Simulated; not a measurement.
# HfTe₂: pressure against volume

HfTe₂, P-3m1, a = 3.889 Å, c = 6.569 Å. The structure is a Materials Project entry; whether it is the stable form wasn't checked. The program: PBE+D3(BJ), PAW, 420 eV, Γ-centred 12×12×6 mesh on 3 atoms, Gaussian smearing 0.10 eV; no spin polarisation. Shape and atoms are relaxed at each volume; pressure is positive in compression.

```tsv
V (Å³/atom)	P (GPa)
25.233	6.16
26.093	4.12
26.954	2.43
27.814	?
28.674	-0.01
29.534	-0.86
30.395	-1.45
31.542	-1.81
```

Task: Take V0 = 28.674 Å³/atom, count pressures from its P0 = -0.01 GPa, fit the third-order Birch–Murnaghan form to the other rows, and predict the missing pressure.

Result: With the Eulerian strain f = ½[(V0/V)^(2/3) − 1] and y = (P − P0)/[3f(1 + 2f)^(5/2)], the form is the line y = B0 + 1.5 B0 (B0′ − 4) f. Rows (f, y): 0.04448, 37.4; 0.03245, 36.3; 0.02105, 34.9; -0.00975, 30.5; -0.01906, 27.8; -0.03079, 22.8. Means f = 0.006397, y = 31.617; Σ(Δf)² = 0.004635, ΣΔfΔy = 0.8334; the slope is their ratio. y = 30.47 + 179.8 f GPa, so B0 = 30.5 GPa and B0′ = 4 + 2 × (179.8)/(3 × 30.47) = 7.93. At V = 27.814, f = 0.01025, y = 32.31 and P = 1.04 GPa. The run gave 1.04 GPa, the same to the digits shown. With a term in f² added B0′ becomes 8.40, so this figure hangs on the form.

Spin–orbit coupling is left out, which can shift energies with elements as heavy as these.

Wall time of the runs with 3 atoms in the input, where recorded: PBE+D3(BJ) cell relaxation, 27 s; PBE+D3(BJ) fixed-volume relaxation (7 runs), 49 to 68 s each. They ran on one thread of Arm Neoverse V2. Each time covers all that its run computed. The hosts were shared, so the times are rough. The program was a development build.
